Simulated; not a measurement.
# TePt (R-3m): settings compared, part 2 of 2

### 3 Band structure, HSE03

input.yaml reads:

```yaml
crystal:
  lattice:
    - [1.9815661262, 1.1440577364, 6.6610334788]
    - [-1.9815661262, 1.1440577364, 6.6610334788]
    - [0.0, -2.2881154728, 6.6610334788]
  atoms:
    - { symbol: Pt, position: [0.1296666667, 0.1296666667, 0.1296666667] }
    - { symbol: Pt, position: [0.8703333333, 0.8703333333, 0.8703333333] }
    - { symbol: Te, position: [0.402, 0.402, 0.402] }
    - { symbol: Te, position: [0.598, 0.598, 0.598] }
hamiltonian:
  xc: { exchange: pbe, correlation: pbe, exx: { coeff: 0.25, omega: 0.3 } }
  pseudopotentials: { kind: paw }
kpoints:
  mp_grid: { grid: [4, 4, 4] }
  band_path:
    path:
      - [[0.0, 0.0, 0.0], [0.5, 0.0, 0.0], [0.5, 0.1863329093, -0.1863329093]]
      - [[0.8136670907, 0.5, 0.1863329093], [0.5, 0.5, 0.5], [0.0, 0.0, 0.0], [0.3431664546, 0.0, -0.3431664546]]
      - [[0.6568335454, 0.3431664546, 0.0], [0.5, 0.5, 0.0], [0.6568335454, 0.6568335454, 0.1863329093], [0.5, 0.5, 0.5]]
      - [[0.5, 0.0, 0.0], [0.8136670907, 0.3431664546, 0.3431664546]]
    npoints: 4
scf:
  occupations: { method: fermi_dirac, width: 0.05 }
  n_extra_bands: 10
output:
  forces: true
  stress: true
  eigenvalues: true
  fatbands: false
```

Potentials or basis: built-in PAW.

On the command line:

```sh
dft run input.yaml --threads 2 --pin off --max-ram 5632MiB --backend cpu --events-out ev --progress --plain --runs-dir out
```

What it wrote:

```text
Warning: output.stress: scf.convergence.dr2_threshold = 1e-7 eV (the SCF's general default) is looser than the 4e-10 eV advised for a printed stress (1e-10 eV for each atom of the cell: 4). What an SCF threshold leaves in a stress goes as its square root, and in the free energy as the threshold itself, and one threshold admits the most on a small cell: of the crystals measured, under no hybrid functional and no lock of the moments, on runs that ended without the residual-converged pass, on stresses that held no estimate of that error, the worst erred by over 100 MPa in a component at 1e-7 eV an atom and by under 5 at 1e-10. Set scf.convergence.dr2_threshold to 4e-10 eV or tighter. The threshold is an SCF's pass mark: one that does not reach it within its budget of iterations ends unconverged, or closes short of it on a stop that the run arms, and scf.convergence.dr2_threshold's page says what that costs each kind of run
[... 112 lines left out ...]
  k-point 2: bands = ["-88.3257", "-88.3169", "-41.4280", "-41.4052", "-41.3409", "-41.2346", "-41.1271", "-41.1036", "-25.5279", "-25.5259", "-25.5245", "-25.5199", "-25.4979", "-25.4953", "-25.4930", "-25.4890", "-25.4803", "-25.4778", "1.3822", "1.9617", "7.1538", "7.2321", "8.7639", "9.3542", "9.4474", "9.8509", "10.5300", "10.7139", "10.9501", "11.1261", "11.1563", "11.8328", "11.8418", "13.2112", "14.7177", "15.9213", "16.7389", "18.7783", "19.6731", "23.6733", "24.1846", "24.2366", "24.8540", "24.8671"]
  k-point 12: bands = ["-88.3345", "-88.3080", "-41.4128", "-41.4128", "-41.2493", "-41.2493", "-41.2215", "-41.0912", "-25.5282", "-25.5282", "-25.5244", "-25.5244", "-25.4957", "-25.4957", "-25.4912", "-25.4912", "-25.4839", "-25.4803", "0.4379", "0.5732", "8.0796", "8.1828", "8.1828", "8.6526", "8.6526", "9.0772", "10.8005", "10.8005", "11.6417", "11.6417", "12.1731", "12.4073", "15.7996", "15.7996", "16.6141", "16.6141", "18.3726", "19.5460", "19.5793", "21.7334", "21.7334", "23.4072", "23.4072", "24.2387"]
```

bands.tsv:

```text
# k_distance	band_0	band_1	band_2	band_3	band_4	band_5	band_6	band_7	band_8	band_9	band_10	band_11	band_12	band_13	band_14	band_15	band_16	band_17	band_18	band_19	band_20	band_21	band_22	band_23	band_24	band_25	band_26	band_27	band_28	band_29	band_30	band_31	band_32	band_33	band_34	band_35	band_36	band_37	band_38	band_39	band_40	band_41	band_42	band_43
[... 62 lines left out ...]
5.917785	-102.658098	-102.648965	-55.760162	-55.737513	-55.672589	-55.566869	-55.460067	-55.435418	-39.860191	-39.858076	-39.856790	-39.852096	-39.829578	-39.827924	-39.825528	-39.820739	-39.812960	-39.809770	-12.819015	-12.556659	-7.254058	-6.662812	-5.697345	-5.525151	-4.601916	-4.513633	-4.021149	-3.641815	-3.446741	-3.162907	-2.809013	-2.374838	-1.772689	-1.699321	-0.859283	2.593037	3.310975	5.343771	5.579060	7.097270	7.527523	8.067806	11.329757	12.124384
```

It took 4.9 min on 2 threads of Intel Xeon Platinum 8488C (Sapphire Rapids), shared host; peak memory 1.7 GiB.

What came out:

```
Free energy            : -39020.6859 eV
Pressure               : 1.1 GPa
Largest force          : 0.284 eV/Å
Band gap on the k mesh : none (metal or under the smearing width)
```

Forces in eV/Å, atoms in the order of the input:
```
Pt   0.000  0.000  0.284
Pt   0.000  0.000 -0.284
Te   0.000  0.000 -0.182
Te   0.000  0.000  0.182
```

Levels at the corners of the path, in eV from the Fermi level:
| point | band 31 | band 32 | band 33 | band 34 | band 35 | band 36 | band 37 | band 38 |
| --- | --- | --- | --- | --- | --- | --- | --- | --- |
| Γ | -2.31 | 0.85 | 0.85 | 0.96 | 1.68 | 3.28 | 3.28 | 5.18 |
| L | -3.18 | -2.50 | -2.49 | -1.12 | 0.39 | 1.59 | 2.41 | 4.45 |
| B1 | -3.04 | -2.62 | -1.64 | -1.53 | -0.54 | 1.40 | 3.89 | 3.95 |
| B | -3.04 | -2.62 | -1.64 | -1.53 | -0.54 | 1.40 | 3.89 | 3.95 |
| Z | -2.16 | -1.92 | 1.47 | 1.47 | 2.28 | 2.28 | 4.04 | 5.21 |
| Γ | -2.31 | 0.85 | 0.85 | 0.96 | 1.68 | 3.28 | 3.28 | 5.18 |
| X | -3.05 | -2.63 | -2.01 | -1.03 | -0.93 | 1.46 | 3.57 | 4.65 |
| Q | -3.05 | -2.63 | -2.01 | -1.03 | -0.93 | 1.46 | 3.57 | 4.65 |
| F | -3.02 | -2.39 | -1.87 | -1.43 | -1.34 | 2.89 | 4.40 | 5.32 |
| P1 | -2.81 | -2.37 | -1.77 | -1.70 | -0.86 | 2.59 | 3.31 | 5.34 |
| Z | -2.16 | -1.92 | 1.47 | 1.47 | 2.28 | 2.28 | 4.04 | 5.21 |
| L | -3.18 | -2.50 | -2.49 | -1.12 | 0.39 | 1.59 | 2.41 | 4.45 |
| P | -2.81 | -2.37 | -1.77 | -1.70 | -0.86 | 2.59 | 3.31 | 5.34 |

Caveat: the k mesh is coarse (spacing up to 0.46 Å⁻¹), so the values aren't converged, least of all with exact exchange; spin-orbit coupling is left out, which moves the levels of the heavy elements; the PAW data sets come from PBE, with cores solved anew for the run's functional, which leaves a small shift of forces and pressure; the thresholds are loose for stress.
